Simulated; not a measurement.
# PNO: where the heat goes in a short trajectory

These are results of DFT PBEsol, scalar-relativistic, plane waves, PAW, not measurements. The runs took a 420 eV cutoff, a shifted (0.5, 0.5, 0.5 steps) 2×2×2 mesh and Fermi–Dirac smearing (0.039 eV). The mesh is coarse. No spin polarisation.

18 atoms start on the lattice sites below (V = 225.5 Å³, 1.01 times the source cell's; static pressure 2.56 GPa, largest force component 0.25 eV/Å) with velocities drawn for 450 K; Nosé–Hoover thermostat aiming at the same temperature, fixed cell, 49 steps of 4 fs.

```yaml
crystal:
  lattice:
    - [0.00000, 4.79300, 0.00000]
    - [0.00000, 0.00000, -7.02764]
    - [-6.69352, -2.39650, 3.51382]
  atoms:
    - { symbol: P, position: [0.41667, 0.80584, 0.33333] }
    - { symbol: P, position: [0.75000, 0.13917, 0.00000] }
    - { symbol: P, position: [0.08333, 0.47250, 0.66667] }
    - { symbol: P, position: [0.58333, 0.69416, 0.66667] }
    - { symbol: P, position: [0.91667, 0.02750, 0.33333] }
    - { symbol: P, position: [0.25000, 0.36083, 0.00000] }
    - { symbol: N, position: [0.28599, 0.53599, 0.57197] }
    - { symbol: N, position: [0.61932, 0.86932, 0.23864] }
    - { symbol: N, position: [0.95265, 0.20265, 0.90531] }
    - { symbol: N, position: [0.21401, 0.96401, 0.42803] }
    - { symbol: N, position: [0.54735, 0.29735, 0.09469] }
    - { symbol: N, position: [0.88068, 0.63068, 0.76136] }
    - { symbol: O, position: [0.62288, 0.75000, 0.50000] }
    - { symbol: O, position: [0.95621, 0.08333, 0.16667] }
    - { symbol: O, position: [0.28955, 0.41667, 0.83333] }
    - { symbol: O, position: [0.87712, 0.25000, 0.50000] }
    - { symbol: O, position: [0.21045, 0.58333, 0.16667] }
    - { symbol: O, position: [0.54379, 0.91667, 0.83333] }
```

```
t (fs) T (K) kinetic energy (meV/atom) potential energy over the first frame (meV/atom) P with the kinetic part (GPa)
   0.0    450                       54.9                                               0.0                           3.06
  12.0    239                       29.2                                              27.5                          -0.15
  24.0    156                       19.1                                              39.0                          -2.66
  36.0    297                       36.3                                              21.7                          -2.54
  48.0    236                       28.8                                              31.8                           0.30
  60.0    234                       28.5                                              35.0                           3.41
  72.0    302                       36.9                                              29.2                           3.90
  84.0    217                       26.4                                              41.6                           0.46
  96.0    235                       28.7                                              41.8                          -2.86
 108.0    346                       42.2                                              29.9                          -3.40
 120.0    278                       33.9                                              41.3                           0.04
 132.0    369                       45.1                                              31.4                           3.75
 144.0    322                       39.3                                              39.3                           4.24
 156.0    328                       40.0                                              40.9                           1.25
 168.0    326                       39.8                                              43.9                          -2.89
 180.0    242                       29.5                                              56.6                          -4.08
 192.0    324                       39.5                                              48.5                          -0.08
```

T counts 3N − 3 degrees of freedom. Means over every step of the second half, not only the rows shown: T = 319 K, kinetic energy 38.9 meV/atom, potential energy 40.8 meV/atom, P = -0.26 GPa.

Question: Does the potential energy follow equipartition for harmonic vibrations?

Answer: In a harmonic crystal each vibration holds as much potential as kinetic energy on average, here 38.9 meV/atom. The run has 40.8, a ratio of 1.05. That is near one, as for a crystal vibrating about its sites. The time step adds a little: a Verlet scheme lowers a mode's mean kinetic energy against its potential energy by the factor 1 − (ωΔt)²/4. So short a run gives a rough mean. T is still well under the temperature that the thermostat aims for.

Question: Split the rise of pressure into the kinetic part and the rest. Can a thermal Grüneisen parameter be estimated?

Answer: The program counts the kinetic part as N k_B T/V = 0.35 GPa. The pressure lies -2.82 GPa over the static one in all, so the forces add -3.17 GPa. For a harmonic mode with ω ∝ V^(−γ) and an amplitude that scales with the cell, the forces add (2γ − 2/3)U/V, which needs no equipartition; when U equals the kinetic energy K, this and the kinetic part 2K/(3V) sum to the Mie–Grüneisen γE_th/V. With U = N × 40.8 meV, γ = 1/3 + V ΔP_forces/(2U) = -2.71, for harmonic vibrations a mean over the modes weighted by their potential energy, for uniform scaling of the cell (in a layered or otherwise anisotropic crystal this differs from γ under hydrostatic pressure). Most solids fall between 1 and 3, and tetrahedral, framework and layered ones often lower; anharmonic motion and pressure swings in a cell of 18 atoms make this value uncertain by tenths or more. The mean pressure differs by 1.7 GPa between the two halves of this window, worth 1.6 in γ, so slow motion isn't averaged out and the value is a rough guess.

Wall-clock times with 18 atoms in the input: PBEsol single point, 1.7 s; PBEsol dynamics run, 65 s. They ran on 4 threads (processor not recorded). Launch command: `dft run input.yaml --threads 4 --pin off --max-ram 5120MiB --backend cpu --events-out ev --progress --plain --runs-dir out`. This isn't a like-for-like benchmark. The program was a development build.
